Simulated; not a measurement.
## YbIn5Rh: reading a single point

```
CELL_PARAMETERS angstrom
4.56466 0.00000 0.00000
0.00000 4.56466 0.00000
0.00000 0.00000 7.39254
ATOMIC_POSITIONS crystal
In 0.50000 0.50000 0.00000
Yb 0.00000 0.00000 0.00000
Rh 0.00000 0.00000 0.50000
In 0.50000 0.00000 0.30078
In 0.00000 0.50000 0.30078
In 0.50000 0.00000 0.69922
In 0.00000 0.50000 0.69922
```

The numbers come from plane-wave PAW DFT: PBE, no spin polarisation, 420 eV, 4×4×3 (shifted by 0, 0, 0.5 steps) k points, fermi-dirac occupations (width 0.1 eV). Nothing was relaxed.

- At the Fermi level: It is a metal, with about 3.8 states/eV a cell as the mean within 0.25 eV of the Fermi level, mostly In p (38 %), Yb f (25 %) and Yb d (12 %).
- Formation energy: -0.35 eV an atom against the elements' usual phases (free molecules for gases, crystals otherwise, with no correction for O₂ or N₂), so it is bound against them; other compounds may still compete. Relaxing would lower it.
- Contacts: Rh–In at 2.72 Å: least valence density 0.34 e/Å³ and ELF 0.30 there. In–In at 2.95 Å: least valence density 0.23 e/Å³ and ELF 0.32 there. Yb–In at 3.19 Å: least valence density 0.14 e/Å³ and ELF 0.14 there. Both are smooth PAW fields, read partly inside the augmentation spheres.
- Forces: The largest is on In5 (and as large on other atoms): 0.24 eV/Å, components (0.00, 0.00, -0.24). It makes 123° with the line to a nearest neighbour, Rh3 at 2.72 Å.

Origin: a database entry at a rescaled volume. Caveats: no spin polarisation, so a magnetic state may lie lower; the k mesh is coarse if the cell is a metal; f levels without a U or exact exchange are poorly placed.

Run time: the run behind this (7 atoms in its input) took 66 s of wall time on one thread (processor not recorded). The program was a development build.
